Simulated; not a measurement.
# LaP (Fm-3m): further runs

Aim: see how the results for LaP move with the level of theory and the settings. Levels: PBE, PBEsol. Tasks: elastic constants, phonons.

Program: an electronic-structure code. These are calculated values, not measurements. Logs are shortened: lines on timing, memory, paths and dates and some standing lists are left out, and cuts for length are marked.

## (1) Starting point

It takes space group Fm-3m (No. 225, cubic). The conventional cell has a = 6.025 Å, b = 6.025 Å, c = 6.025 Å, α = 90.00°, β = 90.00°, γ = 90.00°. La (site symmetry m-3m) has 6 P at 3.01 Å as nearest neighbours. Around P (site symmetry m-3m) lie 6 La at 3.01 Å.

## (2) Elastic constants, PBE

Input file input.yaml:

```yaml
crystal:
  lattice:
    - [0.0, 3.0125, 3.0125]
    - [3.0125, 0.0, 3.0125]
    - [3.0125, 3.0125, 0.0]
  atoms:
    - { symbol: La, position: [0.0, 0.0, 0.0] }
    - { symbol: P, position: [0.5, 0.5, 0.5] }
hamiltonian:
  xc: pbe
  pseudopotentials: { kind: paw }
kpoints:
  mp_grid: { grid: [6, 6, 6] }
scf:
  occupations: { method: fermi_dirac, width: 0.05 }
output:
  forces: true
  stress: true
elastic:
  mode: relaxed_ion
  stencil: two_point
```

Potentials or basis: built-in PAW.

Command:

```console
$ dft run input.yaml --threads 2 --pin off --max-ram 5632MiB --backend cpu --events-out ev --progress --plain --runs-dir out
```

The log of the run:

```text
Warning: RAYON_NUM_THREADS=2 ignored (pool sized by the plan → 2); use --threads N
Engine: dft, x86_64-unknown-linux-gnu
Pseudopotentials: kind: paw
Pseudopotential: La, paw, valence charge 11, recommended cutoff 420 eV (normal), La.paw
Pseudopotential: P, paw, valence charge 5, recommended cutoff 420 eV (normal), P.paw
Functional definition: PBE
  parameter kappa = 0.804
  parameter beta = 0.06672455060314922
  exchange = pbe_x(kappa = kappa, mu = beta*pi^2/3)
  correlation = pbe_c(beta = beta)
Crystal: 2 atoms, lattice volume = 54.678 Å³
Basis set: ecut = 420 eV, 1067 PW (Γ), exchange–correlation on 60×60×60 points (8 copies of the dense FFT grid, shifted against one another)
Bands: 12, of which v1, the nominal top of the filled ones, is band 8 counted from 1 (7 counted from 0)
Symmetry: 48 space group operations
Space group: Fm-3m (ITA 225), of the structure as read, at distance tolerance 3.8e-5 Å
k-points: 16 of 216
Non-local potential: La, projectors of the file, l = 0: 3, l = 1: 2, l = 2: 2, l = 3: 3
Non-local potential: P, projectors of the file, l = 0: 2, l = 1: 2, l = 2: 2
PAW form: soft (Blöchl's): semilocal exchange-correlation on the pseudo side does not see the compensation charge
PAW one-centre angular grid: La, 590 points (default); XC on 64 Gauss nodes
PAW one-centre angular grid: P, 110 points (default); XC on 64 Gauss nodes
Initial density: superposition of atomic densities (neutral atoms: chi_scale 0, normalization atom), corrected by the library's trained network
Initial wavefunctions: pseudopotential atomic-orbital guess
Functional: x = pbe(κ = 0.804, μ = 0.2195149727645171), c = pbe(β = 0.06672455060314922)
SCF iter   1: F=—  HF=-7008.951003 eV  |F-HF|=—  |Δ(HF+E_count)|=         —  Δρ=1.03e-3  dr2=1.23e-3  ethr=1.77e-3  ⟨swp⟩=5.1  Hψ=1031  notcnv=0
preconditioner: auto → none  [insulator: Δε(μ)=0.159 eV  Ē_g=10.939 eV  σ=0.050 eV  W_gap=0.64  n_scr=14 (ndim 8)  ℏωp=18.8 eV  f_vac=0.000  D(μ)=0.27/eV (n_scr^D=0)  ε∞_Penn≈4.0]
SCF iter   2: F=—  HF=-7008.949874 eV  |F-HF|=—  |Δ(HF+E_count)|=   1.13e-3  Δρ=5.98e-4  dr2=3.62e-4  ethr=7.68e-6  ⟨swp⟩=2.3  Hψ=517  notcnv=0
SCF iter   3: F=—  HF=-7008.949790 eV  |F-HF|=—  |Δ(HF+E_count)|=   8.43e-5  Δρ=2.18e-4  dr2=7.44e-6  ethr=2.26e-6  ⟨swp⟩=2.1  Hψ=285  notcnv=0
SCF iter   4: F=—  HF=-7008.949806 eV  |F-HF|=—  |Δ(HF+E_count)|=   1.62e-5  Δρ=6.90e-5  dr2=1.03e-6  ethr=4.65e-8  ⟨swp⟩=2.2  Hψ=323  notcnv=0
SCF iter   5: F=—  HF=-7008.949810 eV  |F-HF|=—  |Δ(HF+E_count)|=   3.90e-6  Δρ=1.99e-5  dr2=1.78e-7  ethr=6.41e-9  ⟨swp⟩=2.1  Hψ=311  notcnv=0
SCF iter   6: F=—  HF=-7008.949810 eV  |F-HF|=—  |Δ(HF+E_count)|=   4.55e-8  Δρ=9.90e-6  dr2=3.60e-8  ethr=1.11e-9  ⟨swp⟩=2.2  Hψ=317  notcnv=0
SCF iter   7: F=—  HF=-7008.949810 eV  |F-HF|=—  |Δ(HF+E_count)|=   7.85e-9  Δρ=1.34e-6  dr2=5.21e-10  ethr=2.25e-10  ⟨swp⟩=2.4  Hψ=279  notcnv=0
SCF iter   8: F=—  HF=-7008.949810 eV  |F-HF|=—  |Δ(HF+E_count)|=  4.73e-11  Δρ=3.34e-7  dr2=3.15e-11  ethr=3.25e-12  ⟨swp⟩=2.7  Hψ=330  notcnv=0
SCF iter   9: F=—  HF=-7008.949810 eV  |F-HF|=—  |Δ(HF+E_count)|=  8.19e-12  Δρ=7.72e-8  dr2=1.83e-12  ethr=1.97e-13 (applied; sched 1.00e-12)  ⟨swp⟩=2.4  Hψ=268  notcnv=0
SCF iter  10: F=-7008.949810 eV  HF=-7008.949810 eV  |F-HF|=1.82e-12  |Δ(HF+E_count)|=  4.55e-12  Δρ=2.69e-9  dr2=9.92e-15  ethr=1.00e-12  ⟨swp⟩=4.6  Hψ=1053  notcnv=0
SCF 1 converged in 10 iterations: F = -7008.949810 eV  dr2 = 9.92e-15
[... 45 lines left out ...]
SCF 5 converged in 5 iterations: F = -7008.949789 eV  dr2 = 4.40e-14
SCF converged after 10 iterations
Free energy (F): -7008.949810 eV
Harris-Foulkes:  -7008.949810 eV  (|F-HF|=1.82e-12)
Internal energy: -7008.947199 eV  (E = F + TS)
E sigma→0 (E₀):  -7008.948505 eV
Entropy (-TS):   -0.002611 eV (-1.306 meV/atom)
Fermi energy:    9.009568 eV
--- Per-component energies (eV) ---
  E_band       = -37.477785
  E_kinetic    = 261.580484
  E_local      = -391.288016  (includes V_loc(G=0)·N_el)
  E_nonlocal   = 129.837239
  E_hartree    = 121.311890
  E_xc         = -201.149115
  E_vxc        = -208.670580  (∫ρ·V_xc dr)
  E_paw        = -5986.080257  (= ΣΔE_a)
  E_vpaw       = -71.560694  (= ΣTr[D̂ρ^β])
  E_aug_tail   = 0.000003  (compensation charges beyond the density's cutoff)
  E_ewald      = -943.159428
  E_smearing   = -0.002611  (= −TS)
  E_closure    = 0.000000  (closes the sum)
  Σ components = -7008.949810   (vs F -7008.949810, Δ=0.00e0)
--- Forces (eV/Å), atoms counted from 1 ---
  atom   1  La    -0.00000000     0.00000000    -0.00000000
  atom   2  P      0.00000000    -0.00000000    -0.00000000
  max |Σ_I F_I| component: 9.20e-31 eV/Å
--- Stress (GPa, compression-positive) ---
        1.091416       0.000000       0.000000
        0.000000       1.091416       0.000000
       -0.000000      -0.000000       1.091416
  P = ⅓ Tr σ = 1.0914 GPa (10.914 kbar)
--- Band table (eV; the first three rows and the last of 16) ---
  k-point 0: bands = ["-22.7710", "-6.2921", "-6.2921", "-6.2921", "-0.1877", "9.0657", "9.0657", "9.0657", "10.7744", "10.7744", "10.7744", "11.5950"]
  k-point 1: bands = ["-22.7589", "-6.4830", "-6.3050", "-6.3050", "0.1673", "8.0152", "8.4092", "8.4092", "10.7848", "11.1098", "11.1098", "11.8765"]
  k-point 2: bands = ["-22.7347", "-6.8249", "-6.3304", "-6.3304", "0.8988", "6.5673", "7.6073", "7.6073", "11.1127", "11.6042", "11.6042", "11.9863"]
  k-point 15: bands = ["-22.7073", "-6.7180", "-6.5673", "-6.5316", "0.4824", "7.6438", "8.0134", "8.1104", "10.4043", "11.6557", "11.9092", "11.9546"]
--- Elastic constants: 2 strain directions × 2 members + reference (group order 48) ---
  dense FFT box of the reference and of every strained cell: 30×30×30
  strains applied: 11, 23; error gains: componentwise 1.00 (the most a stress slope's error grows in a printed constant), spectral 1.73 (1 for all six strains in a standard setting)
  C = ∂σ_k/∂η_j (tension-positive GPa; Voigt order 11 22 33 23 13 12):
       171.076     29.644     29.644      0.000      0.000      0.000
        29.644    171.076     29.644      0.000      0.000     -0.000
        29.644     29.644    171.076      0.000     -0.000      0.000
         0.000     -0.000     -0.000     32.628      0.000     -0.000
        -0.000      0.000     -0.000     -0.000     32.628      0.000
         0.000     -0.000      0.000     -0.000     -0.000     32.628
  reference stress σ⁰ (GPa):     -1.091     -1.091     -1.091      0.000      0.000     -0.000
  C* (energy form; C + prestress term) asymmetry max|C*_kj − C*_jk| = 7.105e-15 GPa — a small one proves nothing (zero by symmetry where the batch's group is 432, −43m or m−3m); a large one is finite-difference/SCF noise where every solve meets its electron count
  moduli (Voigt/Reuss/Hill, GPa): K = 76.79/76.79/76.79   G = 47.86/41.59/44.73   E = 112.36   ν = 0.256
  mechanically stable: yes (min eigenvalue of sym C = 32.63 GPa)
  strain η (Voigt 11):  stress-route row diagonal C_11 = 171.08 GPa, energy-path curvature d²(F+E_count+ΔE)/dδ²/Ω₀ = 171.06 GPa
         δ    σ_11 (GPa)             F (eV)   n_scf  n_hpsi   n_pw
    -2.000e-3      -1.4374       -7008.9489510       8    8841   1090   relax 0 steps, max|allowed force component| 2.47e-30 eV/Å
     2.000e-3      -0.7531       -7008.9504402       6    8216   1090   relax 0 steps, max|allowed force component| 2.22e-31 eV/Å
  strain η (Voigt 23):  stress-route row diagonal C_44 = 32.63 GPa, energy-path curvature d²(F+E_count+ΔE)/dδ²/Ω₀ = 33.18 GPa
         δ    σ_23 (GPa)             F (eV)   n_scf  n_hpsi   n_pw
    -2.000e-3      -0.0653       -7008.9497888       7   12591   1090   relax 0 steps, max|allowed force component| 6.21e-30 eV/Å
     2.000e-3       0.0653       -7008.9497888       5   11420   1090   relax 0 steps, max|allowed force component| 1.38e-30 eV/Å
```

Run time: 1.9 s. Hardware: 2 threads of AMD EPYC 9R45 (Zen 5), shared host; peak memory 0.41 GiB.

What came out:

| Item | Value |
| --- | --- |
| Free energy | -7008.9498 eV |
| Pressure | 1.1 GPa |
| Band gap on the k mesh | none (metal or under the smearing width) |
| Elastic constants C11, C12, C44 | 171, 30, 33 GPa |
| Voigt bulk modulus | 77 GPa |

Levels at points of the mesh, in eV from the Fermi level:
```tsv
k point	band 6	band 7	band 8	band 9	band 10	band 11
(0.00, 0.00, 0.00)	0.06	0.06	0.06	1.76	1.76	1.76
(0.00, 0.00, -0.50)	-3.08	-1.70	-1.70	2.44	2.72	2.72
(0.00, -0.50, -0.50)	-0.92	-0.15	-0.15	-0.11	2.86	2.89
```

Elastic tensor in Voigt notation (GPa, in the Cartesian axes of the cell as first typed):
```
171  30  30   0   0   0
 30 171  30   0   0   0
 30  30 171   0   0   0
  0   0   0  33   0   0
  0   0   0   0  33   0
  0   0   0   0   0  33
```

Caveat: elastic constants of metals need much finer meshes, so these are rough. The run has no spin-orbit coupling, so splittings on La are missing.

## (3) Phonons, PBEsol

Input file input.yaml:

```yaml
crystal:
  lattice:
    - [0.0, 3.0125, 3.0125]
    - [3.0125, 0.0, 3.0125]
    - [3.0125, 3.0125, 0.0]
  atoms:
    - { symbol: La, position: [0.0, 0.0, 0.0] }
    - { symbol: P, position: [0.5, 0.5, 0.5] }
hamiltonian:
  xc: pbesol
  pseudopotentials: { kind: paw }
kpoints:
  mp_grid: { grid: [6, 6, 6] }
scf:
  occupations: { method: fermi_dirac, width: 0.05 }
phonons:
  method: dfpt
  qmesh: [2, 2, 2]
  temperatures: { t_max: 1000, t_step: 100 }
  qpath:
    path:
      - [[0.0, 0.0, 0.0], [0.5, 0.0, 0.5], [0.5, 0.25, 0.75], [0.375, 0.375, 0.75], [0.0, 0.0, 0.0], [0.5, 0.5, 0.5], [0.625, 0.25, 0.625], [0.5, 0.25, 0.75], [0.5, 0.5, 0.5], [0.375, 0.375, 0.75]]
      - [[0.625, 0.25, 0.625], [0.5, 0.0, 0.5]]
    npoints: 8
```

Potentials or basis: built-in PAW.

Command:

```console
$ dft run input.yaml --threads 2 --pin off --max-ram 5632MiB --backend cpu --events-out ev --progress --plain --runs-dir out
```

The log of the run:

```text
Warning: RAYON_NUM_THREADS=2 ignored (pool sized by the plan → 2); use --threads N
Engine: dft, x86_64-unknown-linux-gnu
Pseudopotentials: kind: paw
Pseudopotential: La, paw, valence charge 11, recommended cutoff 420 eV (normal), La.paw
Pseudopotential: P, paw, valence charge 5, recommended cutoff 420 eV (normal), P.paw
Functional definition: PBEsol
  exchange = pbesol_x
  correlation = pbesol_c
Crystal: 2 atoms, lattice volume = 54.678 Å³
Basis set: ecut = 420 eV, 1067 PW (Γ), exchange–correlation on 60×60×60 points (8 copies of the dense FFT grid, shifted against one another)
Bands: 12, of which v1, the nominal top of the filled ones, is band 8 counted from 1 (7 counted from 0)
Symmetry: 48 space group operations
k-points: 16 of 216
Non-local potential: La, projectors of the file, l = 0: 3, l = 1: 2, l = 2: 2, l = 3: 3
Non-local potential: P, projectors of the file, l = 0: 2, l = 1: 2, l = 2: 2
PAW form: soft (Blöchl's): semilocal exchange-correlation on the pseudo side does not see the compensation charge
PAW frozen core: La, regenerated for the run's functional, and the local potential with it (the file was generated under x = pbe(κ = 0.804, μ = 0.2195149727645171), c = pbe(β = 0.06672455060314922))
PAW frozen core: P, regenerated for the run's functional, and the local potential with it (the file was generated under x = pbe(κ = 0.804, μ = 0.2195149727645171), c = pbe(β = 0.06672455060314922))
PAW one-centre angular grid: La, 590 points (default); XC on 64 Gauss nodes
PAW one-centre angular grid: P, 110 points (default); XC on 64 Gauss nodes
Initial density: superposition of atomic densities (neutral atoms: chi_scale 0, normalization atom), corrected by the library's trained network
Initial wavefunctions: pseudopotential atomic-orbital guess
Functional: x = pbesol(κ = 0.804, μ = 0.12345679012345678), c = pbesol(β = 0.046)
SCF iter   1: F=—  HF=-6904.422672 eV  |F-HF|=—  |Δ(HF+E_count)|=         —  Δρ=3.22e-3  dr2=1.07e-2  ethr=1.77e-3  ⟨swp⟩=5.0  Hψ=1039  notcnv=0
preconditioner: auto → none  [insulator: Δε(μ)=0.210 eV  Ē_g=10.865 eV  σ=0.050 eV  W_gap=0.78  n_scr=14 (ndim 8)  ℏωp=18.8 eV  f_vac=0.000  D(μ)=0.34/eV (n_scr^D=0)  ε∞_Penn≈4.0]
SCF iter   2: F=—  HF=-6904.419804 eV  |F-HF|=—  |Δ(HF+E_count)|=   2.87e-3  Δρ=1.40e-3  dr2=1.90e-3  ethr=6.66e-5  ⟨swp⟩=2.3  Hψ=468  notcnv=0
SCF iter   3: F=—  HF=-6904.419294 eV  |F-HF|=—  |Δ(HF+E_count)|=   5.10e-4  Δρ=5.81e-4  dr2=1.33e-4  ethr=1.19e-5  ⟨swp⟩=2.1  Hψ=335  notcnv=0
SCF iter   4: F=—  HF=-6904.419304 eV  |F-HF|=—  |Δ(HF+E_count)|=   1.09e-5  Δρ=2.09e-4  dr2=1.18e-5  ethr=8.31e-7  ⟨swp⟩=2.4  Hψ=258  notcnv=0
SCF iter   5: F=—  HF=-6904.419308 eV  |F-HF|=—  |Δ(HF+E_count)|=   3.23e-6  Δρ=1.64e-5  dr2=8.28e-8  ethr=7.39e-8  ⟨swp⟩=1.9  Hψ=293  notcnv=0
SCF iter   6: F=—  HF=-6904.419308 eV  |F-HF|=—  |Δ(HF+E_count)|=   1.37e-7  Δρ=1.50e-6  dr2=1.68e-9  ethr=5.17e-10  ⟨swp⟩=2.4  Hψ=278  notcnv=0
SCF iter   7: F=—  HF=-6904.419308 eV  |F-HF|=—  |Δ(HF+E_count)|=  1.14e-10  Δρ=1.79e-7  dr2=1.34e-11  ethr=1.05e-11  ⟨swp⟩=2.6  Hψ=305  notcnv=0
SCF iter   8: F=-6904.419308 eV  HF=-6904.419308 eV  |F-HF|=2.73e-12  |Δ(HF+E_count)|=  3.64e-12  Δρ=2.25e-8  dr2=4.84e-13  ethr=1.00e-12  ⟨swp⟩=7.9  Hψ=1113  notcnv=0
SCF 1 converged in 8 iterations: F = -6904.419308 eV  dr2 = 4.84e-13
Initial density: read from a saved state, or passed on in memory by an earlier SCF of this step, an earlier step, the calling program or the single point that the run made first
iter 1 solved again at ethr=1.07e-7 eV; its pass at ethr=3.10e-3 eV (dr2=1.71e-5 eV) is discarded
SCF iter   1: F=—  HF=-6904.419307 eV  |F-HF|=—  |Δ(HF+E_count)|=         —  Δρ=4.08e-7  dr2=4.72e-11  ethr=1.07e-7  ⟨swp⟩=3.3  Hψ=1689  notcnv=0
eigensolver tolerance schedule: the retry pair's looser diagonalisation over-reported the residual by 361430.01 of it (diagonalisation noise at an unbounded share of the residual, at the tolerance the schedule requests for it); recorded, not acted on — ethr = c·dr2/N_el stays at c = 1.0e-1
preconditioner: auto → none  [insulator: Δε(μ)=0.208 eV  Ē_g=10.882 eV  σ=0.050 eV  W_gap=0.76  n_scr=14 (ndim 8)  ℏωp=18.8 eV  f_vac=0.000  D(μ)=0.28/eV (n_scr^D=0)  ε∞_Penn≈4.0]
SCF iter   2: F=—  HF=-6904.419308 eV  |F-HF|=—  |Δ(HF+E_count)|=   6.07e-7  Δρ=2.67e-7  dr2=5.63e-11  ethr=1.00e-12  ⟨swp⟩=4.1  Hψ=508  notcnv=0
SCF iter   3: F=-6904.419308 eV  HF=-6904.419308 eV  |F-HF|=7.28e-12  |Δ(HF+E_count)|=  1.73e-11  Δρ=1.54e-7  dr2=5.84e-12  ethr=1.00e-12  ⟨swp⟩=4.0  Hψ=765  notcnv=0
SCF 2 converged in 3 iterations: F = -6904.419308 eV  dr2 = 5.84e-12
phonons: the bands overlap, so this run is a metal and interpolates without the dipole-dipole term. If the crystal is really an insulator or semiconductor, its LO-TO splitting is missing
NSCF: frozen V_eff on 16 k-points
NSCF: frozen V_eff on 30 k-points
DFPT response loops at q = (0, 0, 0) (fractional): preconditioner auto → Kerker (q_TF=auto, 2.223 Å⁻¹) (partly filled bands, converged f_vac=0.000); β = 1.00, the filter's whole step (`scf.mixing.beta` (0.50) is not read by the response loops under this deck's `scf.mixing.preconditioner`; to damp them name `kerker` or `kerker_dos`, under which they read `scf.mixing.beta`, and type it under 1.00, their step now; both keys bind the ground state too); Broyden in place of MSR1
NSCF: frozen V_eff on 136 k-points
DFPT response loops at q = (0, 0, -0.5) (fractional): mixed as the last ones told, above
NSCF: frozen V_eff on 92 k-points
DFPT response loops at q = (0, -0.5, -0.5) (fractional): mixed as the last ones told, above
SCF converged after 8 iterations
Free energy (F): -6904.419308 eV
Harris-Foulkes:  -6904.419308 eV  (|F-HF|=2.73e-12)
Internal energy: -6904.416439 eV  (E = F + TS)
E sigma→0 (E₀):  -6904.417873 eV
Entropy (-TS):   -0.002869 eV (-1.434 meV/atom)
Fermi energy:    8.884446 eV
--- Per-component energies (eV) ---
  E_band       = -39.042845
  E_kinetic    = 261.022895
  E_local      = -392.487656  (includes V_loc(G=0)·N_el)
  E_nonlocal   = 131.573413
  E_hartree    = 120.922042
  E_xc         = -199.315359
  E_vxc        = -207.832507  (∫ρ·V_xc dr)
  E_paw        = -5883.187953  (= ΣΔE_a)
  E_vpaw       = -73.163083  (= ΣTr[D̂ρ^β])
  E_aug_tail   = 0.000003  (compensation charges beyond the density's cutoff)
  E_ewald      = -943.159428
  E_core_change = 0.215606  (= ΣΔE_core)
  E_smearing   = -0.002869  (= −TS)
  E_closure    = -0.000000  (closes the sum)
  Σ components = -6904.419308   (vs F -6904.419308, Δ=0.00e0)
--- Band table (eV; the first three rows and the last of 16) ---
  k-point 0: bands = ["-22.8552", "-6.3612", "-6.3612", "-6.3612", "-0.2979", "8.9623", "8.9623", "8.9623", "10.6054", "10.6054", "10.6054", "11.4654"]
  k-point 1: bands = ["-22.8431", "-6.5559", "-6.3744", "-6.3744", "0.0631", "7.8845", "8.2958", "8.2958", "10.6218", "10.9498", "10.9498", "11.7536"]
  k-point 2: bands = ["-22.8185", "-6.9037", "-6.4005", "-6.4005", "0.8069", "6.4172", "7.4882", "7.4882", "10.9570", "11.4712", "11.4712", "11.8698"]
  k-point 15: bands = ["-22.7907", "-6.7960", "-6.6420", "-6.6052", "0.3889", "7.5215", "7.8863", "7.9727", "10.2542", "11.5279", "11.7898", "11.8363"]
--- Phonons (Γ-DFPT): 2 representative perturbations + reference (Σ response iterations 6) ---
  ASR residual: 3.643e-6 → 0.000e0 eV/Å²; symmetrization residual: 5.609e-7 eV/Å²
  ASR residual per site (eV/Å²): 3.64e-6 1.56e-6
  Γ frequencies (cm⁻¹): 0.00 0.00 0.00 137.91 137.91 137.91
--- Phonons (arbitrary-q DFPT): 3 irreducible q on the 2×2×2 mesh ---
  q = [0.0000, 0.0000, 0.0000] (star 1, of the zone-centre solve; hermiticity 6.33e-7, symmetrization 1.37e-13): -0.00 0.00 0.00 137.91 137.91 137.91
  q = [0.0000, 0.0000, -0.5000] (star 4, 2 solved perturbations on 68 of 216 k-point pairs; hermiticity 1.11e-14, symmetrization 2.20e-14): 96.22 96.22 162.93 203.51 203.51 264.36
  q = [0.0000, -0.5000, -0.5000] (star 3, 4 solved perturbations in 152 linear systems a pass and spin channel, the states on 46 of 216 k-point pairs; hermiticity 2.55e-7, symmetrization 1.54e-13): 88.63 88.63 125.38 152.79 152.79 210.76
  sum rule: each row above includes the acoustic sum rule's correction from the zone centre's row sums; it moved no ω² by more than (0.12 cm⁻¹)²
  mesh force constants: q→R imaginary residual 1.01e-17; ASR residual 3.643e-6 → 0.000e0 eV/Å²; symmetrization residual 5.329e-15 eV/Å²
  interpolated dispersion: 82 rows × 6 modes
  density of states and harmonic sums: on the 18×18×18 q-mesh, interpolated from the force constants of a 2×2×2 supercell (no non-analytic term)
  largest difference from the sums on the solved wave vectors: F 6.59e-2 eV, S 9.81e-5 and C_V 3.23e-5 eV/K
  zero-point energy: 0.056067 eV/cell   skipped modes (ω ≤ 0): 3   left out of the sums: 8.57e-5 of the cell's modes: C_V's classical limit lies that fraction below 3 k_B per atom; for a crystal, a wire or a layer, F and S can be off by more, and a phonons.interpolated_qmesh denser along its periods is the remedy for the sampling
```

Run time: 6 s. Hardware: 2 threads of AMD EPYC 9R45 (Zen 5), shared host; peak memory 0.55 GiB.

What came out:

```yaml
Free_energy: -6904.4193 eV
Band_gap_on_the_k_mesh: none (metal or under the smearing width)
Highest_phonon_frequency: 264 cm⁻¹
```

Levels at points of the mesh, in eV from the Fermi level:
```
             k point  band 6  band 7  band 8  band 9  band 10  band 11
  (0.00, 0.00, 0.00)    0.08    0.08    0.08    1.72     1.72     1.72
 (0.00, 0.00, -0.50)   -3.11   -1.70   -1.70    2.43     2.72     2.72
(0.00, -0.50, -0.50)   -0.91   -0.18   -0.13   -0.13     2.86     2.90
```

Phonon frequencies in cm⁻¹ (negative: imaginary):
| q point | frequencies |
| --- | --- |
| (0.000, 0.000, 0.000) | 0 0 0 138 138 138 |
| (0.000, 0.000, -0.500) | 96 96 163 204 204 264 |
| (0.000, -0.500, -0.500) | 89 89 125 153 153 211 |

Caveat: the q mesh is small, so phonon branches between its points and thermal values are rough; the PAW data sets come from PBE, with cores solved anew for the run's functional, which leaves a small shift of forces and pressure.

[end of part 1 of 2]
